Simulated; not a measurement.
# GaIr (Pm-3m): electronic heat capacity and spin susceptibility from the density of states

Computed with DFT PBEsol, scalar-relativistic, plane waves, PAW.

Plane waves to 420 eV, a k mesh through Γ of 14×14×14 on the computed 2-atom cell and Gaussian smearing (0.10 eV); no spin polarisation.

Relaxed cell: Pm-3m, a = 3.020 Å, b = 3.020 Å, c = 3.020 Å, α = 90.00°, β = 90.00°, γ = 90.00°, 2 atoms in the primitive cell. Whether it is the stable form of this composition wasn't checked.

The density of states at the Fermi level is 0.453 states/eV in the cell of 2 atoms (1 formula unit; both spins, tetrahedra on a 21×21×21 mesh). Averaged over bins of 0.1 eV the density runs from 0.4 to 2.3 states/eV within 0.2 eV of the Fermi level, so the figure hangs on the exact place of that level.

Q: What Sommerfeld coefficient and Pauli susceptibility does this give?

A: Per formula unit N(E_F) = 0.453 states/eV. γ = (π²/3) k_B² N(E_F) N_A = 2.357 mJ/(mol K²) per state/eV, so γ = 1.1 mJ/(mol K²), a mole of formula units. χ_P = μ_B² N(E_F) N_A = 3.23×10⁻⁵ emu/mol per state/eV gives 1.5×10⁻⁵ emu/mol. This is the bare band result: a measured γ of the same phase is as a rule larger by a factor 1 + λ from phonons and spin fluctuations, the spin part of χ is larger by the Stoner factor, and a measured χ also holds orbital and core terms. N(E_F) at one energy is sensitive to the mesh where the density of states has sharp peaks.

Spin-orbit coupling is left out, which matters for the bands of heavy elements.

Cost: 1 run of about 0.39 core-minutes, on Arm Neoverse V1 (shared hosts).